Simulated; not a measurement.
# TlBiS2: stress in a strained cell, part 2 of 2

TlBiS2 is deformed so: equal xx and yy strain of -2 %. What stress and forces result, by LAPW, PAW and all-electron datasets made for the crystal?

DFT PBEsol; a database cell (COD). «Crystal datasets» are all-electron PAW datasets made for this crystal.

### Step 5. All-electron PAW on datasets made for the crystal

input.yaml reads:

```yaml
crystal:
  lattice:
    - [2.0110079689, 1.1610559922, 7.29067]
    - [-2.0110079689, 1.1610559922, 7.29067]
    - [0.0, -2.3221119844, 7.29067]
  atoms:
    - { symbol: Tl, position: [0.5, 0.5, 0.5] }
    - { symbol: Bi, position: [0.0, 0.0, 0.0] }
    - { symbol: S, position: [0.2624, 0.2624, 0.2624] }
    - { symbol: S, position: [0.7376, 0.7376, 0.7376] }
kpoints:
  mp_grid: { grid: [8, 8, 8] }
scf:
  occupations: { method: fermi_dirac, width: 0.03 }
hamiltonian:
  xc: pbesol
  pseudopotentials: { kind: all_electron, datasets: crystal }
output:
  forces: true
  stress: true
  eigenvalues: true
  efg: { contact_densities: true }
```

Launch:

```sh
> dft run input.yaml --threads 1 --pin off --max-ram 4096MiB --backend cpu --events-out ev --progress --plain --runs-dir out
```

Log:

```text
basis.fft_grid_basis auto: the FFT boxes are laid along the combinations [[1, 0, -1], [0, 1, -1], [0, 0, 1]] of the cell's own vectors, 4.022, 4.022 and 7.652 Å long. The dense box has 24×24×45 points. Along the cell's own vectors, as sized, it would have 45×45×45, 3.52 times as many. Of the 12 symmetry operations that the crystal satisfies within crystal.symmetry.tolerance (time reversal apart; of a slab, those that keep its plane) the dense box along the cell's own vectors carries 12, and the one as laid loses 8 of those. basis.fft_grid_basis: typed keeps the cell's own vectors: state it where this run's energies or levels are differenced outside the engine with another run's, or held beside a run that keeps those vectors.
hamiltonian.pseudopotentials.datasets: crystal makes datasets for this crystal and solves the spheres of its atoms anew in each pass: cutoff 260.0 eV, the density's 1040.0 eV; for an error of 0.50 meV an atom under PBE, 2.0 meV for the cell; an energy difference from a run of another recipe may be off by several times the error for the cell, under r2SCAN by more, where some 0.1 meV an atom stays at smaller errors; S in spheres of 1.376 Å, 6 of its electrons in bands; Tl in spheres of 1.376 Å, 13 of its electrons in bands; Bi in spheres of 1.376 Å, 15 of its electrons in bands
Tl, Bi: output.efg is read without spin–orbit coupling, which moves field gradients at and beside such atoms by some per cent and up to a factor of two; PAW files take it under magnetization.noncollinear and magnetization.spin_orbit
Engine: dft
Pseudopotentials: kind: all_electron
Pseudopotential: Tl, paw, valence charge 13, recommended cutoff 260 eV (normal), Koelling and Harmon's equation, gaussian nucleus
Pseudopotential: Bi, paw, valence charge 15, recommended cutoff 260 eV (normal), Koelling and Harmon's equation, gaussian nucleus
Pseudopotential: S, paw, valence charge 6, recommended cutoff 260 eV (normal), Koelling and Harmon's equation, gaussian nucleus
Functional definition: PBEsol
  exchange = pbesol_x
  correlation = pbesol_c
Crystal: 4 atoms, lattice volume = 102.138 Å³
Basis set: ecut = 260 eV, 973 PW (Γ), FFT grids on a1−a3, a2−a3, a3, exchange–correlation on 48×48×90 points (8 copies of the dense FFT grid, shifted against one another)
Bands: 24, of which v1, the nominal top of the filled ones, is band 20 counted from 1 (19 counted from 0)
Symmetry: 12 space group operations
Space group: R-3m (ITA 166), of the structure as read, at distance tolerance 4.7e-5 Å
k-points: 65 of 512
Non-local potential: Tl, projectors of the file, l = 0: 1, l = 1: 1, l = 2: 2
Non-local potential: Bi, projectors of the file, l = 0: 1, l = 1: 1, l = 2: 2
Non-local potential: S, projectors of the file, l = 0: 1, l = 1: 1, l = 2: 2
PAW form: soft (Blöchl's): semilocal exchange-correlation on the pseudo side does not see the compensation charge
PAW one-centre angular grid: Tl, 590 points (default); XC on its mesh's 1811 points in the sphere
PAW one-centre angular grid: Bi, 590 points (default); XC on its mesh's 1809 points in the sphere
PAW one-centre angular grid: S, 110 points (default); XC on its mesh's 1989 points in the sphere
Initial density: superposition of atomic densities (neutral atoms: chi_scale 0, normalization atom)
Initial wavefunctions: pseudopotential atomic-orbital guess
Functional: x = pbesol(κ = 0.804, μ = 0.12345679012345678), c = pbesol(β = 0.046)
iter 1 solved again at ethr=7.16e-3 eV; its pass at ethr=1.00e-1 eV (dr2=2.86e0 eV) is discarded
SCF iter   1: F=—  HF=-1157872.763505 eV  |F-HF|=—  |Δ(HF+E_count)|=         —  Δρ=3.54e-2  dr2=2.87e0  ethr=7.16e-3  ⟨swp⟩=3.1  Hψ=7368  notcnv=0
preconditioner: auto → Resta (q_TF=auto, 2.334 Å⁻¹)  ε∞=3.8  [insulator: Δε(μ)=0.619 eV  Ē_g=13.855 eV  σ=0.030 eV  W_gap=1.00  n_scr=28 (ndim 8)  ℏωp=23.2 eV  f_vac=0.000  D(μ)=0.00/eV (n_scr^D=0)  ε∞_Penn≈3.8]
iter 2 solved again at ethr=6.92e-4 eV; its pass at ethr=7.16e-3 eV (dr2=2.77e-1 eV) is discarded
SCF iter   2: F=—  HF=-1157872.029870 eV  |F-HF|=—  |Δ(HF+E_count)|=   7.34e-1  Δρ=1.30e-2  dr2=2.73e-1  ethr=6.92e-4  ⟨swp⟩=2.5  Hψ=7252  notcnv=0  defer=10
SCF iter   3: F=—  HF=-1157871.958715 eV  |F-HF|=—  |Δ(HF+E_count)|=   7.12e-2  Δρ=5.56e-3  dr2=2.73e-2  ethr=6.83e-4  ⟨swp⟩=3.6  Hψ=3757  notcnv=0  defer=18
SCF iter   4: F=—  HF=-1157871.956424 eV  |F-HF|=—  |Δ(HF+E_count)|=   2.29e-3  Δρ=8.38e-4  dr2=9.23e-4  ethr=6.82e-5  ⟨swp⟩=3.4  Hψ=3284  notcnv=0  defer=25
SCF iter   5: F=—  HF=-1157871.958895 eV  |F-HF|=—  |Δ(HF+E_count)|=   2.47e-3  Δρ=2.37e-4  dr2=9.19e-5  ethr=2.31e-6  ⟨swp⟩=3.3  Hψ=3909  notcnv=0  defer=18
SCF iter   6: F=—  HF=-1157871.958909 eV  |F-HF|=—  |Δ(HF+E_count)|=   1.44e-5  Δρ=8.88e-5  dr2=1.16e-5  ethr=2.30e-7  ⟨swp⟩=3.2  Hψ=3409  notcnv=0  defer=9
SCF iter   7: F=—  HF=-1157871.958920 eV  |F-HF|=—  |Δ(HF+E_count)|=   1.08e-5  Δρ=2.23e-5  dr2=8.59e-7  ethr=2.90e-8  ⟨swp⟩=3.1  Hψ=3249  notcnv=0  defer=8
SCF iter   8: F=-1157871.958920 eV  HF=-1157871.958920 eV  |F-HF|=9.31e-10  |Δ(HF+E_count)|=   4.89e-7  Δρ=8.28e-6  dr2=8.41e-8  ethr=2.15e-9  ⟨swp⟩=3.1  Hψ=3612  notcnv=0  defer=5
SCF 1 converged in 8 iterations: F = -1157871.958920 eV  dr2 = 8.41e-8
  Residual-converged pass: ⟨swp⟩=3.9  Hψ=3912  notcnv=0  max |occ|·‖R‖ = 6.6e-6 eV (tolerance 6.7e-6 eV)  dr2=8.52e-8  dr2_onsite=3.54e-8  max |Δocc| = 1.3e-9
SCF converged after 8 iterations
Free energy (F): -1157871.958920 eV
Harris-Foulkes:  -1157871.958920 eV  (|F-HF|=9.31e-10)
Internal energy: -1157871.958843 eV  (E = F + TS)
E sigma→0 (E₀):  -1157871.958882 eV
Entropy (-TS):   -0.000077 eV (-0.019 meV/atom)
Past the cutoff: the bands carry plane waves up to 1.75 times it, of which those up to 1.5 times it add -0.000180 eV an atom, each by itself; the spheres take 0.000353 eV an atom off the energy for waves past 1.75 times it
By the cutoff:   a pressure is off by up to 0.007 GPa (1.2 times the spheres' own share and the shells' term, over an atom's volume, and 0.004 GPa: a bound that held against runs at twice the plane waves)
Past the cutoffs: a stress includes 0.0004 GPa for waves and charges beyond them, in addition to the slope of what the spheres take
In the spheres:  the bands' charges fall short by 4.2e-7 e at most (sound up to 1e-3)
Fermi energy:    11.726928 eV
--- Per-component energies (eV) ---
  The terms above E_closure are by the made datasets' own strengths, without shells solved beside the bands.
--- Forces (eV/Å), atoms counted from 1 ---
  atom   1  Tl    -0.00000000    -0.00000000     0.00000000
  atom   2  Bi    -0.00000000    -0.00000000     0.00000000
  atom   3  S      0.00000000    -0.00000000    -0.25861093
  atom   4  S      0.00000000     0.00000000     0.25861093
  max |Σ_I F_I| component: 5.55e-17 eV/Å
--- Stress (GPa, compression-positive) ---
        2.069558       0.000000       0.000000
        0.000000       2.069558      -0.000000
        0.000000      -0.000000       1.374863
  P = ⅓ Tr σ = 1.8380 GPa (18.380 kbar)
--- PAW observables at the nuclei: V_zz in 10²¹ V/m², potentials from the cell's mean, atoms counted from 1 ---
  atom   1  Tl V_zz =    -8.453861   η = 0.0000   by run symmetry: allowed
            electrostatic potential = -17129.406932 V   contact ρ = 15254594.340185 e/Å³
  atom   2  Bi V_zz =    +2.214079   η = 0.0000   by run symmetry: allowed
            electrostatic potential = -17825.451365 V   contact ρ = 17871460.863476 e/Å³
  atom   3  S  V_zz =    -0.077249   η = 0.0000   by run symmetry: allowed
            electrostatic potential = -1635.078112 V   contact ρ = 19722.004631 e/Å³
  atom   4  S  V_zz =    -0.077249   η = 0.0000   by run symmetry: allowed
            electrostatic potential = -1635.078112 V   contact ρ = 19722.004631 e/Å³
--- Band table (eV; the first three rows and the last of 65) ---
  k-point 0: bands = ["-11.5231", "-11.5231", "-11.5184", "-11.4978", "-11.4978", "-3.0093", "-1.0120", "0.7287", "0.7287", "0.7636", "0.8394", "0.8394", "2.3332", "6.0711", "9.0196", "9.2206", "9.2206", "9.8335", "9.8335", "11.6530", "11.8867", "13.4850"]
  k-point 1: bands = ["-11.5268", "-11.5185", "-11.5148", "-11.5003", "-11.4974", "-2.8546", "-0.9592", "0.7281", "0.7495", "0.7799", "0.8354", "0.8476", "2.3102", "5.7699", "8.6091", "8.9420", "9.1060", "9.7588", "9.8051", "11.0018", "12.7006", "13.8171"]
  k-point 2: bands = ["-11.5374", "-11.5112", "-11.5102", "-11.5009", "-11.4926", "-2.4074", "-0.8327", "0.7136", "0.7970", "0.8188", "0.8293", "0.8593", "2.0730", "5.5158", "7.2337", "8.4395", "8.9460", "9.6679", "10.0836", "10.5222", "13.5507", "13.7755"]
  k-point 64: bands = ["-11.5231", "-11.5231", "-11.5184", "-11.4978", "-11.4978", "-2.9456", "-1.2220", "0.7285", "0.7285", "0.7636", "0.8394", "0.8394", "2.8778", "5.2847", "9.2782", "9.2782", "9.7308", "9.7308", "9.7852", "10.8537", "12.7902", "13.7664"]
```

Wall time 30 s (1 thread of Intel Xeon Platinum 8259CL at 2.50GHz (Skylake/Cascade Lake), shared host); peak memory 0.82 GiB.

In short: pressure 1.84 GPa; gap on the k mesh 0.18 eV; largest force 0.259 eV/Å; Vzz Tl1 -8.45 (η = 0.00), Bi2 2.21 (η = 0.00), S3 -0.08 (η = 0.00) (10²¹ V/m²).

### Step 6. Stress and forces compared

Stress (GPa, compression positive):

| method | xx | yy | zz | yz | xz | xy |
| --- | --- | --- | --- | --- | --- | --- |
| LAPW | 2.07 | 2.07 | 1.37 | 0.00 | 0.00 | 0.00 |
| PAW | 2.05 | 2.05 | 1.36 | 0.00 | 0.00 | 0.00 |
| crystal datasets | 2.07 | 2.07 | 1.37 | 0.00 | 0.00 | 0.00 |

Forces (eV/Å):

| atom | LAPW x | LAPW y | LAPW z | PAW x | PAW y | PAW z | crystal datasets x | crystal datasets y | crystal datasets z |
| --- | --- | --- | --- | --- | --- | --- | --- | --- | --- |
| Tl1 | 0.000 | 0.000 | 0.000 | 0.000 | 0.000 | 0.000 | 0.000 | 0.000 | 0.000 |
| Bi2 | 0.000 | 0.000 | 0.000 | 0.000 | 0.000 | 0.000 | 0.000 | 0.000 | 0.000 |
| S3 | 0.000 | 0.000 | -0.258 | 0.000 | 0.000 | -0.257 | 0.000 | 0.000 | -0.259 |
| S4 | 0.000 | 0.000 | 0.258 | 0.000 | 0.000 | 0.257 | 0.000 | 0.000 | 0.259 |

| method | pressure (GPa) | gap on the k mesh (eV) | largest force (eV/Å) | Vzz Tl1 (10²¹ V/m²) | Vzz Bi2 (10²¹ V/m²) | Vzz S3 (10²¹ V/m²) | SCF cycles, all passes |
| --- | --- | --- | --- | --- | --- | --- | --- |
| LAPW | 1.84 | 0.18 | 0.258 | – | – | – | 9 |
| PAW | 1.82 | 0.18 | 0.257 | -8.15 | 2.13 | -0.08 | 6 |
| crystal datasets | 1.84 | 0.18 | 0.259 | -8.45 | 2.21 | -0.08 | 8 |

### Step 7. What came out

This closing draws on all 2 parts.

| quantity | value |
| --- | --- |
| pressure | LAPW 1.84, PAW 1.82, crystal datasets 1.84 GPa |
| largest shear or deviatoric stress (LAPW) | 0.46 GPa |

In words: The largest part of the stress beyond the pressure is 0.46 GPa in size, in the zz component; the atoms are carried along and not relaxed. No run of the undeformed cell stands beside it, so the pressure holds what the given cell had before the change. PAW: stress within 0.02 GPa of LAPW, forces within 2 meV/Å. Crystal datasets: stress within 0.01 GPa of LAPW, forces within 1 meV/Å. Spin-orbit coupling is left out, though the cell holds Bi; in elements this heavy it can shift bands and gaps by tenths of an eV.
